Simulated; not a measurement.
# ZnPtF6: normal modes, part 4 of 4

Aim: for ZnPtF6, relax the cell and get the zone-centre phonons.

DFT PBEsol, scalar-relativistic, plane waves, PAW.

### Step 5. The reference: the undisturbed cell on the scan's mesh

Input file input.yaml:

```yaml
crystal:
  lattice:
    - [2.5089882286, 1.4485650292, 4.5739510035]
    - [-2.5089882286, 1.4485650292, 4.5739510035]
    - [0.0, -2.8971300584, 4.5739510035]
  atoms:
    - { symbol: Zn, position: [0.5, 0.5, 0.5] }
    - { symbol: Pt, position: [0.0, 0.0, 0.0] }
    - { symbol: F, position: [0.2417669948, 0.6109812342, 0.9003884481] }
    - { symbol: F, position: [0.9003884481, 0.2417669948, 0.6109812342] }
    - { symbol: F, position: [0.6109812342, 0.9003884481, 0.2417669948] }
    - { symbol: F, position: [0.7582330052, 0.3890187658, 0.0996115519] }
    - { symbol: F, position: [0.0996115519, 0.7582330052, 0.3890187658] }
    - { symbol: F, position: [0.3890187658, 0.0996115519, 0.7582330052] }
basis:
  ecutwfc: 420
kpoints:
  mp_grid: { grid: [6, 6, 6] }
hamiltonian:
  xc: pbesol
scf:
  occupations: { method: gaussian, width: 0.05 }
output:
  forces: true
  stress: true
  eigenvalues: true
  write_density: true
  write_potential: true
  elf: true
  volumetric_format: npy
```

Started as:

```sh
dft run input.yaml --threads 2 --pin off --max-ram 5120MiB --backend cpu --events-out ev --progress --plain --runs-dir out
```

Standard output:

```text
Warning: RAYON_NUM_THREADS=2 ignored (pool sized by the plan → 2); use --threads N
Engine: dft, aarch64-unknown-linux-gnu
Pseudopotentials: kind: paw
Pseudopotential: Zn, paw, valence charge 12, recommended cutoff 420 eV (normal), Zn.paw
Pseudopotential: Pt, paw, valence charge 18, recommended cutoff 420 eV (normal), Pt.paw
Pseudopotential: F, paw, valence charge 7, recommended cutoff 420 eV (normal), F.paw
Functional definition: PBEsol
  exchange = pbesol_x
  correlation = pbesol_c
Crystal: 8 atoms, lattice volume = 99.742 Å³
Basis set: ecut = 420 eV, 1923 PW (Γ), exchange–correlation on 80×80×80 points (8 copies of the dense FFT grid, shifted against one another)
Bands: 44, of which v1, the nominal top of the filled ones, is band 36 counted from 1 (35 counted from 0)
Symmetry: 6 space group operations
Space group: R-3 (ITA 148), of the structure as read, at distance tolerance 4.6e-5 Å
k-points: 40 of 216
Non-local potential: Zn, projectors of the file, l = 0: 2, l = 1: 2, l = 2: 3, l = 3: 1
Non-local potential: Pt, projectors of the file, l = 0: 3, l = 1: 2, l = 2: 2, l = 3: 1
Non-local potential: F, projectors of the file, l = 0: 2, l = 1: 2, l = 2: 1
PAW form: soft (Blöchl's): semilocal exchange-correlation on the pseudo side does not see the compensation charge
PAW frozen core: Zn, regenerated for the run's functional, and the local potential with it (the file was generated under x = pbe(κ = 0.804, μ = 0.2195149727645171), c = pbe(β = 0.06672455060314922))
PAW frozen core: Pt, regenerated for the run's functional, and the local potential with it (the file was generated under x = pbe(κ = 0.804, μ = 0.2195149727645171), c = pbe(β = 0.06672455060314922))
PAW frozen core: F, regenerated for the run's functional, and the local potential with it (the file was generated under x = pbe(κ = 0.804, μ = 0.2195149727645171), c = pbe(β = 0.06672455060314922))
PAW one-centre angular grid: Zn, 590 points (default); XC on 64 Gauss nodes
PAW one-centre angular grid: Pt, 590 points (default); XC on 64 Gauss nodes
PAW one-centre angular grid: F, 110 points (default); XC on 64 Gauss nodes
Initial density: superposition of atomic densities (neutral atoms: chi_scale 0, normalization atom), corrected by the library's trained network
Initial wavefunctions: pseudopotential atomic-orbital guess
Functional: x = pbesol(κ = 0.804, μ = 0.12345679012345678), c = pbesol(β = 0.046)
SCF iter   1: F=—  HF=-20464.371691 eV  |F-HF|=—  |Δ(HF+E_count)|=         —  Δρ=1.64e-2  dr2=1.66e-1  ethr=1.77e-3  ⟨swp⟩=6.3  Hψ=7024  notcnv=0  defer=7
preconditioner: auto → Resta (q_TF=auto, 2.584 Å⁻¹)  ε∞=4.7  [insulator: Δε(μ)=2.073 eV  Ē_g=15.396 eV  σ=0.050 eV  W_gap=1.00  n_scr=26 (ndim 8)  ℏωp=29.7 eV  f_vac=0.169  D(μ)=0.00/eV (n_scr^D=0)  ε∞_Penn≈4.7]
SCF iter   2: F=—  HF=-20464.328129 eV  |F-HF|=—  |Δ(HF+E_count)|=   4.36e-2  Δρ=3.62e-3  dr2=9.66e-3  ethr=2.31e-4  ⟨swp⟩=2.3  Hψ=3212  notcnv=0  defer=131
SCF iter   3: F=—  HF=-20464.326570 eV  |F-HF|=—  |Δ(HF+E_count)|=   1.56e-3  Δρ=1.33e-3  dr2=1.05e-3  ethr=1.34e-5  ⟨swp⟩=2.3  Hψ=2765  notcnv=0  defer=131
SCF iter   4: F=—  HF=-20464.326611 eV  |F-HF|=—  |Δ(HF+E_count)|=   4.05e-5  Δρ=4.29e-4  dr2=1.11e-4  ethr=1.46e-6  ⟨swp⟩=2.2  Hψ=3027  notcnv=0  defer=131
SCF iter   5: F=—  HF=-20464.326650 eV  |F-HF|=—  |Δ(HF+E_count)|=   3.93e-5  Δρ=1.14e-4  dr2=8.07e-6  ethr=1.54e-7  ⟨swp⟩=2.0  Hψ=2431  notcnv=0  defer=131
SCF iter   6: F=—  HF=-20464.326648 eV  |F-HF|=—  |Δ(HF+E_count)|=   1.74e-6  Δρ=4.92e-5  dr2=1.62e-6  ethr=1.12e-8  ⟨swp⟩=2.0  Hψ=2635  notcnv=0  defer=131
SCF iter   7: F=—  HF=-20464.326651 eV  |F-HF|=—  |Δ(HF+E_count)|=   2.04e-6  Δρ=1.09e-5  dr2=1.19e-7  ethr=2.24e-9  ⟨swp⟩=2.0  Hψ=2572  notcnv=0  defer=131
SCF iter   8: F=-20464.326651 eV  HF=-20464.326651 eV  |F-HF|=1.36e-8  |Δ(HF+E_count)|=   1.74e-7  Δρ=2.13e-6  dr2=6.73e-9  ethr=1.39e-10  ⟨swp⟩=12.4  Hψ=11401  notcnv=0
SCF 1 converged in 8 iterations: F = -20464.326651 eV  dr2 = 6.73e-9
SCF converged after 8 iterations
Free energy (F): -20464.326651 eV
Harris-Foulkes:  -20464.326651 eV  (|F-HF|=1.36e-8)
Internal energy: -20464.326651 eV  (E = F + TS)
E sigma→0 (E₀):  -20464.326651 eV
Fermi energy:    5.589028 eV
--- Per-component energies (eV) ---
  E_band       = -651.501069
  E_kinetic    = 1992.646754
  E_local      = -8079.238935  (includes V_loc(G=0)·N_el)
  E_nonlocal   = 1271.598602
  E_hartree    = 3104.216853
  E_xc         = -858.955525
  E_vxc        = -951.931937  (∫ρ·V_xc dr)
  E_paw        = -12275.648200  (= ΣΔE_a)
  E_vpaw       = -1093.017983  (= ΣTr[D̂ρ^β])
  E_aug_tail   = 0.011683  (compensation charges beyond the density's cutoff)
  E_ewald      = -5620.296875
  E_core_change = 1.338992  (= ΣΔE_core)
  E_smearing   = -0.000000  (= −TS)
  E_closure    = -0.000000  (closes the sum)
  Σ components = -20464.326651   (vs F -20464.326651, Δ=0.00e0)
--- Forces (eV/Å), atoms counted from 1 ---
  atom   1  Zn     0.00000000     0.00000000     0.00000000
  atom   2  Pt     0.00000000     0.00000000    -0.00000000
  atom   3  F     -0.00020733     0.00061026     0.00006428
  atom   4  F     -0.00042484    -0.00048468     0.00006428
  atom   5  F      0.00063217    -0.00012558     0.00006428
  atom   6  F      0.00020733    -0.00061026    -0.00006428
  atom   7  F      0.00042484     0.00048468    -0.00006428
  atom   8  F     -0.00063217     0.00012558    -0.00006428
  max |Σ_I F_I| component: 1.73e-18 eV/Å
--- Stress (GPa, compression-positive) ---
        0.009704      -0.000001      -0.000000
        0.000001       0.009704      -0.000000
       -0.000000      -0.000000      -0.025963
  P = ⅓ Tr σ = -0.0022 GPa (-0.022 kbar)
--- Band table (eV; the first three rows and the last of 40) ---
  k-point 0: bands = ["-94.6150", "-48.7646", "-48.7428", "-48.7428", "-18.2865", "-17.6221", "-17.6221", "-17.4123", "-17.3499", "-17.3499", "-2.6047", "-2.6047", "-2.5556", "-1.2288", "-1.2288", "-1.1771", "-0.6083", "-0.6083", "-0.1625", "0.4519", "0.5571", "0.5571", "0.9298", "0.9298", "1.0298", "1.4370", "1.8097", "1.8097", "2.1338", "2.1640", "2.1640", "2.4383", "2.4383", "4.1151", "4.3742", "4.3742", "7.4095", "7.4095", "8.7716", "14.7481", "15.1102", "16.6261", "16.6261", "17.6861"]
  k-point 1: bands = ["-94.6150", "-48.7646", "-48.7429", "-48.7429", "-18.2310", "-17.6362", "-17.6254", "-17.4193", "-17.3865", "-17.3526", "-2.5595", "-2.5440", "-2.4589", "-1.2209", "-1.1924", "-1.1148", "-0.7767", "-0.6993", "-0.4642", "0.3877", "0.4329", "0.5124", "1.0097", "1.0600", "1.3904", "1.5363", "1.7321", "1.8512", "1.9621", "2.0818", "2.1582", "2.4772", "2.5462", "4.1411", "4.2923", "4.3596", "7.3028", "7.3407", "9.2000", "14.2037", "15.4453", "16.2804", "16.6299", "17.4559"]
  k-point 2: bands = ["-94.6150", "-48.7646", "-48.7429", "-48.7429", "-18.0870", "-17.6631", "-17.6313", "-17.5485", "-17.3839", "-17.3533", "-2.4731", "-2.4014", "-2.1908", "-1.2977", "-1.1682", "-1.0083", "-0.9561", "-0.8013", "-0.7053", "0.1125", "0.1186", "0.1584", "1.1926", "1.2806", "1.6091", "1.7109", "1.7725", "1.8777", "1.9323", "2.1034", "2.1991", "2.5822", "2.6850", "4.0657", "4.1414", "4.3534", "7.0665", "7.2151", "10.2453", "13.1455", "15.7300", "15.9963", "16.2559", "17.2808"]
  k-point 39: bands = ["-94.6150", "-48.7647", "-48.7429", "-48.7429", "-17.9995", "-17.7344", "-17.6241", "-17.6241", "-17.3483", "-17.3483", "-2.4524", "-2.4524", "-1.6570", "-1.2500", "-1.2500", "-1.2328", "-0.6496", "-0.6191", "-0.6191", "-0.1927", "-0.1847", "-0.1847", "1.2893", "1.3566", "1.3566", "1.4700", "1.6544", "2.0672", "2.0672", "2.1103", "2.1103", "2.7348", "2.7348", "4.2132", "4.2433", "4.2433", "7.0323", "7.0323", "10.9556", "11.7587", "15.9938", "16.9867", "17.0161", "17.0161"]
```

Wall time 8.1 s (2 threads of Arm Neoverse V1, shared host); peak memory 0.47 GiB.

Axes a, b and c in the maps are those of this run's conventional cell (a, b, c = 5.018, 5.018, 13.722 Å).

Density in a lattice plane of the grid's cell (edges 5.02 and 13.72 Å, at 0.000 of the third edge), which holds Zn and Pt and F.

Ten even steps from ' ' (0.01 e/Å³) to '@' (46.56 e/Å³):
```
                
          ....  
                
                
      ::        
                
                
          ....  
                
@@              
                
    ....        
                
                
          ::    
                
                
    ....        
                
::..          ..
```
Columns run along the first of these edges and rows up along the second, over one cell in 8 and 20 even steps from the bottom left corner. Atoms in the plane (fractional): Zn at (0.00, 0.50), Pt at (0.00, 0.00), F at (0.35, 0.75), F at (0.31, 0.08), F at (0.34, 0.42), F at (0.65, 0.25), F at (0.69, 0.92), F at (0.66, 0.58).

ELF in the same plane.

Ten even steps from '0' (0.00) to '9' (0.83):
```
84105982
10005893
00000461
00794000
04968000
01893000
00000450
00006893
11006981
00010100
11896001
03986000
00540000
00003981
00008694
00004970
01640000
13985000
82895014
77110117
```
Columns run along the first of these edges and rows up along the second, over one cell in 8 and 20 even steps from the bottom left corner. Atoms in the plane (fractional): Zn at (0.00, 0.50), Pt at (0.00, 0.00), F at (0.35, 0.75), F at (0.31, 0.08), F at (0.34, 0.42), F at (0.65, 0.25), F at (0.69, 0.92), F at (0.66, 0.58).

Both are smooth fields of the valence electrons: close to the nuclei they are not physical.

Outside the cores ELF peaks at 0.85 beside F, off the lines to its neighbours, 0.6 Å from F; 0.83 in the shell around F, 0.6 Å from F.

The reference gives a free energy of -20464.3267 eV, pressure 0.00 GPa, largest force 0.001 eV/Å and gap on the mesh 2.11 eV.

### Step 6. Variant: mixing.algorithm msr1, mixing.beta 0.7, mixing.ndim 8, preconditioner kerker_dos

input.yaml: that of step 5 with these lines changed.

```diff
@@ -22,9 +22,6 @@
   occupations: { method: gaussian, width: 0.05 }
+  mixing: { algorithm: msr1, beta: 0.7, ndim: 8, preconditioner: kerker_dos }
 output:
   forces: true
+  eigenvalues: true
   stress: true
-  eigenvalues: true
-  write_density: true
-  write_potential: true
-  elf: true
-  volumetric_format: npy
```

Started as:

```sh
dft run input.yaml --threads 2 --pin off --max-ram 5120MiB --backend cpu --events-out ev --progress --plain --runs-dir out
```

Standard output:

```text
Warning: RAYON_NUM_THREADS=2 ignored (pool sized by the plan → 2); use --threads N
Engine: dft, aarch64-unknown-linux-gnu
Pseudopotentials: kind: paw
Pseudopotential: Zn, paw, valence charge 12, recommended cutoff 420 eV (normal), Zn.paw
Pseudopotential: Pt, paw, valence charge 18, recommended cutoff 420 eV (normal), Pt.paw
Pseudopotential: F, paw, valence charge 7, recommended cutoff 420 eV (normal), F.paw
Functional definition: PBEsol
  exchange = pbesol_x
  correlation = pbesol_c
Crystal: 8 atoms, lattice volume = 99.742 Å³
Basis set: ecut = 420 eV, 1923 PW (Γ), exchange–correlation on 80×80×80 points (8 copies of the dense FFT grid, shifted against one another)
Bands: 44, of which v1, the nominal top of the filled ones, is band 36 counted from 1 (35 counted from 0)
Symmetry: 6 space group operations
Space group: R-3 (ITA 148), of the structure as read, at distance tolerance 4.6e-5 Å
k-points: 40 of 216
Non-local potential: Zn, projectors of the file, l = 0: 2, l = 1: 2, l = 2: 3, l = 3: 1
Non-local potential: Pt, projectors of the file, l = 0: 3, l = 1: 2, l = 2: 2, l = 3: 1
Non-local potential: F, projectors of the file, l = 0: 2, l = 1: 2, l = 2: 1
PAW form: soft (Blöchl's): semilocal exchange-correlation on the pseudo side does not see the compensation charge
PAW frozen core: Zn, regenerated for the run's functional, and the local potential with it (the file was generated under x = pbe(κ = 0.804, μ = 0.2195149727645171), c = pbe(β = 0.06672455060314922))
PAW frozen core: Pt, regenerated for the run's functional, and the local potential with it (the file was generated under x = pbe(κ = 0.804, μ = 0.2195149727645171), c = pbe(β = 0.06672455060314922))
PAW frozen core: F, regenerated for the run's functional, and the local potential with it (the file was generated under x = pbe(κ = 0.804, μ = 0.2195149727645171), c = pbe(β = 0.06672455060314922))
PAW one-centre angular grid: Zn, 590 points (default); XC on 64 Gauss nodes
PAW one-centre angular grid: Pt, 590 points (default); XC on 64 Gauss nodes
PAW one-centre angular grid: F, 110 points (default); XC on 64 Gauss nodes
Initial density: superposition of atomic densities (neutral atoms: chi_scale 0, normalization atom), corrected by the library's trained network
Initial wavefunctions: pseudopotential atomic-orbital guess
Functional: x = pbesol(κ = 0.804, μ = 0.12345679012345678), c = pbesol(β = 0.046)
SCF iter   1: F=—  HF=-20464.371691 eV  |F-HF|=—  |Δ(HF+E_count)|=         —  Δρ=1.64e-2  dr2=1.66e-1  ethr=1.77e-3  ⟨swp⟩=6.3  Hψ=7024  notcnv=0  defer=7
SCF iter   2: F=—  HF=-20464.407956 eV  |F-HF|=—  |Δ(HF+E_count)|=   3.63e-2  Δρ=2.05e-2  dr2=3.37e-1  ethr=2.31e-4  ⟨swp⟩=3.0  Hψ=3657  notcnv=0  defer=131
SCF iter   3: F=—  HF=-20464.329323 eV  |F-HF|=—  |Δ(HF+E_count)|=   7.86e-2  Δρ=4.13e-3  dr2=1.04e-2  ethr=2.31e-4  ⟨swp⟩=2.0  Hψ=2813  notcnv=0  defer=131
SCF iter   4: F=—  HF=-20464.326591 eV  |F-HF|=—  |Δ(HF+E_count)|=   2.73e-3  Δρ=5.91e-4  dr2=1.01e-4  ethr=1.44e-5  ⟨swp⟩=2.6  Hψ=3172  notcnv=0  defer=91
automatic band count: iteration 4 solves 43 bands in place of 44: the levels show a gap, and the empty bands left out lie too high to hold charge; the band table lists the bands solved (type scf.n_extra_bands for more)
SCF iter   5: F=—  HF=-20464.326666 eV  |F-HF|=—  |Δ(HF+E_count)|=   7.57e-5  Δρ=2.90e-4  dr2=4.23e-5  ethr=1.41e-7  ⟨swp⟩=2.0  Hψ=2646  notcnv=0  defer=59
automatic band count: iteration 5 solves 42 bands in place of 43: the levels show a gap, and the empty bands left out lie too high to hold charge; the band table lists the bands solved (type scf.n_extra_bands for more)
SCF iter   6: F=—  HF=-20464.326651 eV  |F-HF|=—  |Δ(HF+E_count)|=   1.58e-5  Δρ=3.43e-5  dr2=4.83e-7  ethr=5.88e-8  ⟨swp⟩=2.0  Hψ=2516  notcnv=0  defer=59
SCF iter   7: F=-20464.326651 eV  HF=-20464.326651 eV  |F-HF|=1.27e-8  |Δ(HF+E_count)|=   1.31e-7  Δρ=8.69e-6  dr2=2.79e-8  ethr=1.39e-10  ⟨swp⟩=8.6  Hψ=7097  notcnv=0
SCF 1 converged in 7 iterations: F = -20464.326651 eV  dr2 = 2.79e-8
SCF converged after 7 iterations
Free energy (F): -20464.326651 eV
Harris-Foulkes:  -20464.326651 eV  (|F-HF|=1.27e-8)
Internal energy: -20464.326651 eV  (E = F + TS)
E sigma→0 (E₀):  -20464.326651 eV
Fermi energy:    5.589037 eV
--- Per-component energies (eV) ---
  E_band       = -651.498245
  E_kinetic    = 1992.646657
  E_local      = -8079.238584  (includes V_loc(G=0)·N_el)
  E_nonlocal   = 1271.598153
  E_hartree    = 3104.216847
  E_xc         = -858.955650
  E_vxc        = -951.932099  (∫ρ·V_xc dr)
  E_paw        = -12275.647874  (= ΣΔE_a)
  E_vpaw       = -1093.017974  (= ΣTr[D̂ρ^β])
  E_aug_tail   = 0.011683  (compensation charges beyond the density's cutoff)
  E_ewald      = -5620.296875
  E_core_change = 1.338992  (= ΣΔE_core)
  E_smearing   = -0.000000  (= −TS)
  E_closure    = -0.000000  (closes the sum)
  Σ components = -20464.326651   (vs F -20464.326651, Δ=0.00e0)
--- Forces (eV/Å), atoms counted from 1 ---
  atom   1  Zn     0.00000000     0.00000000    -0.00000000
  atom   2  Pt     0.00000000     0.00000000     0.00000000
  atom   3  F     -0.00018849     0.00059406     0.00005735
  atom   4  F     -0.00042023    -0.00046027     0.00005735
  atom   5  F      0.00060872    -0.00013379     0.00005735
  atom   6  F      0.00018849    -0.00059406    -0.00005735
  atom   7  F      0.00042023     0.00046027    -0.00005735
  atom   8  F     -0.00060872     0.00013379    -0.00005735
  max |Σ_I F_I| component: 4.27e-19 eV/Å
--- Stress (GPa, compression-positive) ---
        0.009931       0.000001      -0.000000
       -0.000001       0.009931      -0.000000
       -0.000000      -0.000000      -0.025757
  P = ⅓ Tr σ = -0.0020 GPa (-0.020 kbar)
--- Band table (eV; the first three rows and the last of 40) ---
  k-point 0: bands = ["-94.6150", "-48.7647", "-48.7429", "-48.7429", "-18.2864", "-17.6220", "-17.6220", "-17.4122", "-17.3499", "-17.3499", "-2.6046", "-2.6046", "-2.5556", "-1.2287", "-1.2287", "-1.1771", "-0.6083", "-0.6083", "-0.1625", "0.4520", "0.5571", "0.5571", "0.9299", "0.9299", "1.0298", "1.4371", "1.8098", "1.8098", "2.1339", "2.1641", "2.1641", "2.4383", "2.4383", "4.1151", "4.3742", "4.3742", "7.4095", "7.4095", "8.7716", "14.7481", "15.1102", "16.6262"]
  k-point 1: bands = ["-94.6150", "-48.7647", "-48.7429", "-48.7429", "-18.2309", "-17.6361", "-17.6253", "-17.4192", "-17.3864", "-17.3525", "-2.5594", "-2.5440", "-2.4589", "-1.2208", "-1.1924", "-1.1147", "-0.7766", "-0.6993", "-0.4641", "0.3878", "0.4330", "0.5125", "1.0098", "1.0601", "1.3905", "1.5363", "1.7321", "1.8512", "1.9622", "2.0819", "2.1583", "2.4772", "2.5463", "4.1411", "4.2923", "4.3596", "7.3028", "7.3407", "9.2000", "14.2037", "15.4453", "16.2804"]
  k-point 2: bands = ["-94.6151", "-48.7647", "-48.7430", "-48.7429", "-18.0869", "-17.6630", "-17.6312", "-17.5485", "-17.3838", "-17.3532", "-2.4731", "-2.4014", "-2.1908", "-1.2977", "-1.1681", "-1.0082", "-0.9560", "-0.8012", "-0.7053", "0.1126", "0.1186", "0.1585", "1.1926", "1.2806", "1.6091", "1.7109", "1.7726", "1.8777", "1.9324", "2.1034", "2.1992", "2.5823", "2.6851", "4.0657", "4.1414", "4.3534", "7.0665", "7.2151", "10.2454", "13.1456", "15.7301", "15.9963"]
  k-point 39: bands = ["-94.6151", "-48.7647", "-48.7429", "-48.7429", "-17.9994", "-17.7343", "-17.6240", "-17.6240", "-17.3482", "-17.3482", "-2.4523", "-2.4523", "-1.6569", "-1.2499", "-1.2499", "-1.2327", "-0.6496", "-0.6191", "-0.6191", "-0.1926", "-0.1846", "-0.1846", "1.2894", "1.3566", "1.3566", "1.4700", "1.6545", "2.0672", "2.0672", "2.1104", "2.1104", "2.7349", "2.7349", "4.2132", "4.2433", "4.2433", "7.0323", "7.0323", "10.9557", "11.7587", "15.9939", "16.9867"]
```

It took 5.6 s on 2 threads of Arm Neoverse V1, shared host; peak memory 0.46 GiB.

| run | ending | energy change | pressure (GPa) | gap (eV) | force (eV/Å) | cycles | time |
| --- | --- | --- | --- | --- | --- | --- | --- |
| step 5 | converged | 0 | 0.0 | 2.11 | 0.00 | 8 | 8.1 s |
| variant | converged | 0.0 meV/atom | 0.0 | 2.11 | 0.00 | 7 | 5.6 s |

With the changed mixing the energy agrees within 0.5 meV/atom.

### Step 7. Harmonic modes of this cell

input.yaml: that of step 5 with these lines changed.

```diff
@@ -23,8 +23,8 @@
 output:
-  forces: true
-  stress: true
   eigenvalues: true
-  write_density: true
-  write_potential: true
-  elf: true
-  volumetric_format: npy
+phonons:
+  method: fd
+  supercell: [1, 1, 1]
+  amplitude: 0.02
+  eigenvectors: true
+  dielectric: false
```

Started as:

```sh
dft run input.yaml --threads 2 --pin off --max-ram 5120MiB --backend cpu --events-out ev --progress --plain --runs-dir out
```

Standard output, cut to the lines that bear on the results:

```text
Warning: RAYON_NUM_THREADS=2 ignored (pool sized by the plan → 2); use --threads N
[...]
Pseudopotentials: kind: paw
Pseudopotential: Zn, paw, valence charge 12, recommended cutoff 420 eV (normal), Zn.paw
Pseudopotential: Pt, paw, valence charge 18, recommended cutoff 420 eV (normal), Pt.paw
Pseudopotential: F, paw, valence charge 7, recommended cutoff 420 eV (normal), F.paw
Functional definition: PBEsol
[...]
Crystal: 8 atoms, lattice volume = 99.742 Å³
[...]
  ASR residual per site (eV/Å²): 1.08e-2 1.06e-2 3.67e-3 3.28e-3 3.91e-3 3.67e-3 3.28e-3 3.91e-3
  Γ frequencies (cm⁻¹): 0.00 0.00 0.00 132.40 132.40 167.99 169.89 169.89 213.19 214.64 214.64 231.72 246.87 246.87 248.26 322.75 331.86 331.86 557.44 559.62 559.62 562.63 562.63 605.14
  density of states and harmonic sums: on the 15×15×15 q-mesh, interpolated from the force constants of a 1×1×1 supercell (no non-analytic term)
  largest difference from the sums on the solved wave vectors: F 5.10e-1 eV, S 7.03e-4 and C_V 1.93e-4 eV/K
[...]
```

Run time: 3.7 min. Hardware: 2 threads of Arm Neoverse V1, shared host; peak memory 0.67 GiB.

Wavenumbers in cm⁻¹, from the file of eigenvectors (i: imaginary; no LO–TO term): 1: 0, 2: 0, 3: 0, 4: 132, 5: 132, 6: 168, 7: 170, 8: 170, 9: 213, 10: 215, 11: 215, 12: 232, 13: 247, 14: 247, 15: 248, 16: 323, 17: 332, 18: 332, 19: 557, 20: 560, 21: 560, 22: 563, 23: 563, 24: 605. Three modes near zero are the rigid translations.

### Step 8. Summary of results

The summary covers parts 1 to 4. Changes of volume or cell count from the first structure of part 1.

```
                                                                                                          quantity                                                                        value
                                                                                       relaxed cell (conventional)  a = 5.018 Å, b = 5.018 Å, c = 13.722 Å, α = 90.00°, β = 90.00°, γ = 120.00°
                                                                                              space group (0.01 Å)                                                                R-3 (No. 148)
                                                                                                            volume                                                                12.47 Å³/atom
                                           formation energy (elements from runs with the same settings, not shown)                                                                -1.72 eV/atom
                                                                                                             modes                                                        24 from 0 to 605 cm⁻¹
step 6, run with mixing.algorithm msr1, mixing.beta 0.7, mixing.ndim 8, preconditioner kerker_dos (against step 5)                                                                 0.0 meV/atom
```

**Reading.** The cell grew by 0.8 % in volume on relaxing. The cell is stable against its own zone-centre modes, which says nothing of other wave vectors. Spin-orbit coupling is left out, which matters for the bands of Pt.
